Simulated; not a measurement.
A 6-atom cell of Au2S started from a crystallographic database was relaxed with 4 functionals in a PAW code, cell and atoms free, the symmetry of the start kept (meshes: PBE 6×6×6, r2SCAN 4×4×4, PBEsol 4×4×4, LDA 4×4×4). (Simulation; spin polarisation is off.)

The PBEsol result:
```
CELL_PARAMETERS angstrom
5.23717 0.00000 0.00000
0.00000 5.23717 0.00000
0.00000 0.00000 5.23717
ATOMIC_POSITIONS crystal
S 0.00000 0.00000 0.00000
S 0.50000 0.50000 0.50000
Au 0.25000 0.25000 0.25000
Au 0.25000 0.75000 0.75000
Au 0.75000 0.75000 0.25000
Au 0.75000 0.25000 0.75000
```

Space group Pn-3m (No. 224), cubic; conventional cell a = 5.237 Å, 23.94 Å³ an atom. S is surrounded by 4 Au at 2.27 Å; Au is surrounded by 2 S at 2.27 Å.

Q: Order the functionals by the relaxed volume, smallest first.
A. PBEsol
B. r2SCAN
C. PBE
D. LDA

A: D (23.24 Å³/atom), A (23.94 Å³/atom), B (24.53 Å³/atom), C (25.21 Å³/atom).

Q: What lattice does PBE give?

A: a = 5.328 Å; the volume differs by +5.3 % from PBEsol's. S is surrounded by 4 Au at 2.31 Å; Au is surrounded by 2 S at 2.31 Å.

Q: What lattice does r2SCAN give?

A: a = 5.280 Å; the volume differs by +2.5 % from PBEsol's. S has 4 Au at 2.29 Å; Au has 2 S at 2.29 Å.

Q: Held at the r2SCAN cell, what mean stress do LDA and PBE find, and does its sign point to their own minimum?

A: Yes. LDA -4.29 GPa, and its relaxed volume is -5.2 % from r2SCAN's; PBE +2.00 GPa, and its relaxed volume is +2.8 % from r2SCAN's. Compression counts positive, so a positive stress asks for a larger cell.

Wall-clock times with 6 atoms in the input: LDA single point, 4.6 s; LDA relaxation, 5.4 s; PBEsol relaxation, 6.4 s; PBE band structure, 7.7 s; r2SCAN relaxation, 10 s; PBE relaxation, 18 s. They ran on 2 threads of AMD EPYC 7R13 (Zen 3). Launch command: `dft run input.yaml --threads 2 --pin off --max-ram 29491MiB --backend cpu --events-out ev --progress --plain --runs-dir out`. Each time covers all that its run computed. The hosts were shared, so the times are rough. The program was a development build.
